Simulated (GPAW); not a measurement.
The system is FeO (Wuestite).

```
CELL_PARAMETERS angstrom
0.00000 2.15540 2.15540
2.15540 0.00000 2.15540
2.15540 2.15540 0.00000
ATOMIC_POSITIONS crystal
Fe 0.00000 0.00000 0.00000
O 0.50000 0.50000 0.50000
```

* Program: GPAW 26.7.0
* Task: relaxation of cell and atoms
* Functional: PBEsol
* Dispersion: D4
* Potentials or basis: PAW data sets generated in the run's folder for this functional
* Cutoff: 800 eV
* Basis: pw
* k mesh: 11 × 11 × 11
* Occupations: fermi-dirac, width 0.05 eV
* Spin: collinear spin, ferromagnetic start
* Starting moments: [3.0, 0.0] μB

At the start: pressure -9.5 GPa; volume 10.01 Å³/atom.

How do energy, volume and symmetry change on relaxing?

Over 6 steps the energy falls by 8.2 meV/atom and the volume is 9.83 Å³/atom (-1.9 %); space group Fm-3m (No. 225, to 0.05 Å); moment 4.00 μB per cell.

The path:
| step | energy change (eV) | largest force (eV/Å) | pressure (GPa) | volume (Å³) |
| --- | --- | --- | --- | --- |
| 1 | 0.0000 | 0.0000 | -9.53 | 20.03 |
| 2 | -0.0090 | 0.0000 | -7.93 | 19.85 |
| 3 | 0.0904 | 0.0000 | 29.53 | 19.53 |
| 4 | -0.0164 | 0.0000 | -2.82 | 19.66 |
| 5 | -0.0164 | 0.0000 | -1.94 | 19.66 |
| 6 | -0.0164 | 0.0000 | 0.07 | 19.65 |

Final structure:
```
Fe O
1.0
     0.00002    2.14186    2.14186
     2.14186    0.00002    2.14186
     2.14186    2.14186    0.00002
Fe O
1 1
Cartesian
  0.0000 0.0000 0.0000
  2.1419 2.1419 2.1419
```

Caveat: each step starts from the last one's moments, so a moment once lost doesn't come back; the real-space grid changes only in steps as the cell moves; a cell with one magnetic atom can't hold antiferromagnetic order, which such compounds often take; pairwise dispersion overbinds metals, which lowers pressure and volume.

The PBEsol+D4 cell relaxation behind this (2 atoms in its input) took 6.4 min of wall time on one thread of Arm Neoverse V1. The host was shared with other jobs, which can slow a run.
